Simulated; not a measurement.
A 4-atom cell of CsLuS2 (R-3m) from a materials database, relaxed with r2SCAN, was run in a PAW code under altered settings. All numbers are computed, without spin polarisation but where a row says otherwise.

```yaml
crystal:
  lattice:
    - [1.99934, 1.15432, 8.03355]
    - [-1.99934, 1.15432, 8.03355]
    - [0.00000, -2.30864, 8.03355]
  atoms:
    - { symbol: Cs, position: [0.00000, 0.00000, 0.00000] }
    - { symbol: Lu, position: [0.50000, 0.50000, 0.50000] }
    - { symbol: S, position: [0.77378, 0.77378, 0.77378] }
    - { symbol: S, position: [0.22622, 0.22622, 0.22622] }
```

The base run's other keys:
```yaml
kpoints:
  mp_grid: { grid: [4, 4, 4] }
hamiltonian:
  xc: hse06
scf:
  occupations: { method: fixed }
  n_extra_bands: 5
```

It takes 18 iterations with 2193 plane waves at 420 eV and 13 k points, and leaves a mean stress of +0.50 GPa. The gap over this mesh is 3.013 eV. It ran on 4 threads of Arm Neoverse N1, with other jobs on the host.

Outcomes, with energy and stress as changes against the base:

| setting | outcome | ΔF (meV/atom) | Δ mean stress (GPa) | gap on the mesh (eV) | iterations | wall time |
| --- | --- | --- | --- | --- | --- | --- |
| PBE hybrid, exx coeff 1.0, omega 0.1 1/Å | converged | – | -1.4 | 7.492 | 26 | 72 s |
| PBE hybrid, exx coeff 0.35, omega 0.2078 1/Å | converged | – | -0.1 | 3.410 | 18 | 58 s |
| PBE hybrid, exx coeff 0.15, omega 0.1 1/Å | converged | – | +0.1 | 2.814 | 16 | 58 s |
| scf.mixing.preconditioner: kerker | converged | 0.0 | 0.0 | 3.013 | 21 | 60 s |

A dash marks a value that wasn't obtained or can't be compared. Stress is positive in compression. The base took 60 s.

- PBE hybrid, exx coeff 1.0, omega 0.1 1/Å. That is 100 % exact exchange, screened with ω = 0.1 1/Å, against HSE06's 25 % screened at 0.208 1/Å. The mean stress moves by -1.4 GPa and the gap on the mesh by +4.479 eV (to 7.492). Totals of different functionals aren't comparable. The program warns that on this mesh the truncation of the exchange isn't bounded, so part of the change can be an error of the mesh.
- PBE hybrid, exx coeff 0.35, omega 0.2078 1/Å. That is 35 % exact exchange, screened with ω = 0.2078 1/Å, against HSE06's 25 % screened at 0.208 1/Å. The mean stress moves by -0.1 GPa and the gap on the mesh by +0.397 eV (to 3.410). Totals of different functionals aren't comparable.
- PBE hybrid, exx coeff 0.15, omega 0.1 1/Å. That is 15 % exact exchange, screened with ω = 0.1 1/Å, against HSE06's 25 % screened at 0.208 1/Å. The mean stress moves by +0.1 GPa and the gap on the mesh by -0.198 eV (to 2.814). Totals of different functionals aren't comparable. The program warns that on this mesh the truncation of the exchange isn't bounded, so part of the change can be an error of the mesh.

Within 1 meV an atom, 0.1 GPa and 0.005 eV of the base stay: scf.mixing.preconditioner: kerker.

Spin-orbit coupling is left out.

The program warns that its thresholds are loose for a hybrid's stress.
